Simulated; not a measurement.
MoW₂O₈, space group P-1, a conversion between chain and input file

Program: the DFT code, driven from Python.

`input.yaml`
```yaml
crystal:
  lattice:
    - [5.145727, 0.0, 0.0]
    - [-1.342847, 5.256672, 0.0]
    - [-0.339104, -2.428438, 6.489052]
  atoms:
    - { symbol: Mo, position: [0.5, 0.0, 0.0] }
    - { symbol: W, position: [0.236969, 0.532419, 0.185216] }
    - { symbol: W, position: [0.763031, 0.467581, 0.814784] }
    - { symbol: O, position: [0.162143, 0.709135, 0.421174] }
    - { symbol: O, position: [0.367421, 0.26378, 0.230711] }
    - { symbol: O, position: [0.122617, 0.705005, 0.972758] }
    - { symbol: O, position: [0.426583, 0.23106, 0.835796] }
    - { symbol: O, position: [0.632579, 0.73622, 0.769289] }
    - { symbol: O, position: [0.837857, 0.290865, 0.578826] }
    - { symbol: O, position: [0.877383, 0.294995, 0.027242] }
    - { symbol: O, position: [0.573417, 0.76894, 0.164204] }
kpoints:
  mp_grid: { grid: [5, 5, 4] }
hamiltonian:
  xc: r2scan
scf:
  occupations: { method: cold, width: 0.15 }
basis:
  ecutwfc: 560
output:
  forces: true
  stress: true
```

Run as a notebook:

```python
import dft as az
```

```python
job = az.Calculation.from_yaml("input.yaml")
print(job.to_python())
```

    (
        az.Lattice.of(((5.145727, 0.0, 0.0), (-1.342847, 5.256672, 0.0), (-0.339104, -2.428438, 6.489052)))
        .atom("Mo", (0.5, 0.0, 0.0))
        .atom("W", (0.236969, 0.532419, 0.185216))
        .atom("W", (0.763031, 0.467581, 0.814784))
        .atom("O", (0.162143, 0.709135, 0.421174))
        .atom("O", (0.367421, 0.26378, 0.230711))
        .atom("O", (0.122617, 0.705005, 0.972758))
        .atom("O", (0.426583, 0.23106, 0.835796))
        .atom("O", (0.632579, 0.73622, 0.769289))
        .atom("O", (0.837857, 0.290865, 0.578826))
        .atom("O", (0.877383, 0.294995, 0.027242))
        .atom("O", (0.573417, 0.76894, 0.164204))
        .calculation()
        .basis(cutoff=560.0)
        .kpoints(5, 5, 4)
        .functional("r2scan")
        .occupations(method="cold", width=0.15)
        .forces()
        .stress()
    )

The input is only written out: it wasn't run, and its settings aren't tested. The structure comes from a database and needn't be a stable phase.

The run behind this (11 atoms in its input) took 0.5 s (wall time) on one thread of Intel Xeon Platinum 8259CL (Skylake/Cascade Lake). The host was shared, so the time is rough. The program was a development build.
